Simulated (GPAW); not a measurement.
The system is SbAs.

```
CELL_PARAMETERS angstrom
2.03271 1.17359 3.71659
-2.03271 1.17359 3.71659
0.00000 -2.34718 3.71659
ATOMIC_POSITIONS crystal
Sb 0.77090 0.77090 0.77090
As 0.22910 0.22910 0.22910
```

The cell is a database's computed one.

Base run:

- Program: GPAW 26.7.0
- Functional: PBE
- Potentials or basis: GPAW PAW data sets (gpaw-data 1.2.1)
- Cutoff: 600 eV
- Basis: pw
- k mesh: 8 × 8 × 8
- Occupations: gaussian, width 0.012 eV
- Spin: no spin polarisation

Its results: pressure 1.0 GPa; largest force 0.162 eV/Å.

Task: The run is repeated on the same cell with these changes: functional from PBE to r2SCAN; occupations from gaussian, width 0.012 eV to fermi-dirac, width 0.05 eV. What comes out?

Result: Pressure -0.3 GPa; largest force 0.066 eV/Å.

Caveats: the PAW data sets were made with another functional, which shifts forces and pressure a little (some runs).

Wall-clock times with 2 atoms in the input: PBE single point, 30 s; r2SCAN band structure, 3.8 min. They ran on one thread of Arm Neoverse V2. Each time covers all that its run computed. The hosts were shared, so the times are rough.
